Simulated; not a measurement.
**YTe under pressure: fit and missing row**

YTe, Fm-3m, a = 6.168 Å. The structure is a COD entry; whether it is the stable form wasn't checked. The program: PBE, PAW, 420 eV, Γ-centred 12×12×12 mesh on 2 atoms, Gaussian smearing 0.10 eV; no spin polarisation. Cell and atoms are relaxed at each pressure, and no other structure is tried, so the rows at high pressure may lie past a change of phase.

```
V (Å³/atom) P (GPa)
          ?    60.00
     22.379    29.99
     24.797    14.99
     26.462     7.99
     28.085     2.97
     29.332     0.01
     30.997    -3.03
```

Q: Take V0 = 29.332 Å³/atom, count pressures from its P0 = 0.01 GPa, fit the third-order Birch–Murnaghan form to the other rows, and predict the missing volume.

A: With the Eulerian strain f = ½[(V0/V)^(2/3) − 1] and y = (P − P0)/[3f(1 + 2f)^(5/2)], the form is the line y = B0 + 1.5 B0 (B0′ − 4) f. Rows (f, y): 0.09883, 64.4; 0.05924, 63.7; 0.03553, 63.1; 0.01469, 62.5; -0.01807, 61.5. Means f = 0.03804, y = 63.040; Σ(Δf)² = 0.007845, ΣΔfΔy = 0.1955; the slope is their ratio. y = 62.09 + 24.93 f GPa, so B0 = 62.1 GPa and B0′ = 4 + 2 × (24.93)/(3 × 62.09) = 4.27. P = 60.00 GPa is met at f = 0.15461 (y = 65.94), so V = V0 (1 + 2f)^(−3/2) = 19.580 Å³/atom. The run gave 19.522 Å³/atom, so the fit is 0.058 Å³/atom too high, 0.51 % of the span of the series, against an rms of 0.005 Å³/atom on the fitted rows. The row lies outside the fitted range. The points of y bend away from a line: a fourth-order term fitted to them gives P = 59.97 GPa at this row's volume (the line 60.84, the run 60.00). Also, this row ran on the mesh 14×14×14, its neighbour on 12×12×12, which can shift it a little.

The mesh isn't the same in all rows (12×12×12, 14×14×14).

Timing: 7 of the runs behind this (inputs of 2 atoms) needed 9.7 to 28 s of wall time each (median 18 s), on 1 to 2 threads of Arm Neoverse V2 (where recorded). Among them: PBE cell relaxation, 9.7 s on 2 threads. Some hosts were shared, so the times are rough. The program was a development build.
